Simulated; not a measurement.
## Computed properties of PbBrF

```
Pb Br F
1.0
     4.18000    0.00000    0.00000
     0.00000    4.18000    0.00000
     0.00000    0.00000    7.59000
Pb Br F
2 2 2
Cartesian
  0.0000 2.0900 1.4801
  2.0900 0.0000 6.1100
  0.0000 2.0900 4.9335
  2.0900 0.0000 2.6565
  2.0900 2.0900 0.0000
  0.0000 0.0000 0.0000
```

Atom numbers follow the list: Pb1, Pb2, Br3, Br4, F5, F6.

Conventional cell: a = 4.180 Å, b = 4.180 Å, c = 7.590 Å, α = 90.00°, β = 90.00°, γ = 90.00°. Pb (atom 1) is surrounded by 4 F at 2.56 Å. Around Br (atom 3) lie 5 Pb at 3.18 to 3.45 Å and 4 F at 3.38 Å. F (atom 5) is surrounded by 4 Pb at 2.56 Å.

The cell is COD entry 1010469, as deposited and not checked against the literature; nothing was relaxed. It is an old determination, and later ones may differ.

No spin–orbit coupling, which matters for the heavy atoms here.

Levels of theory: DFT, PBE, all-electron LAPW, scalar-relativistic; DFT, PBE, PAW with the program's default frozen-core files, scalar-relativistic; DFT, PBE, all-electron PAW with datasets made for the crystal, scalar-relativistic.

For LAPW: a Γ-centred 6×6×4 k mesh, Fermi–Dirac smearing of 0.02 eV, basis error target 1 meV/atom, no spin polarisation. PAW takes a cutoff of 420 eV at this cell. The crystal-made all-electron datasets (AE datasets) take a cutoff of 260 eV at this cell. The runs share mesh, smearing and spin set-up. Values come from LAPW unless marked.

Spin–orbit coupling is left out, which moves gradients at and beside heavy atoms by some per cent and at worst by a factor of two.

```
Bader charges (from the PAW run) : Pb1 +1.39, Br3 -0.61, F5 -0.78 e
Volume per atom                  : 22.10 Å³
```

Give the computed value. Band gap.

2.60 eV, direct at Z (0, 0, 0.5).

Pressure at this cell: what does the calculation give?

2.26 GPa.

Löwdin charges (with 0.13 e of the cell spilling out of the atomic basis, so their sizes and signs hang on that basis): what does the calculation give?

Pb1 0.86, Br3 -0.28, F5 -0.51 e.

Predict this quantity. Field gradients Vzz (crystal-made datasets).

Pb1 8.59 (η = 0.00), Br3 -6.94 (η = 0.00), F5 0.05 (η = 0.00) in 10²¹ V/m².

Predict this quantity. Largest force.

0.101 eV/Å on Br3.

Cost: 3 timed runs behind this (inputs of 6 atoms) needed 23 to 90 s of wall time each, on 2 threads (processor not recorded). The program was a development build.
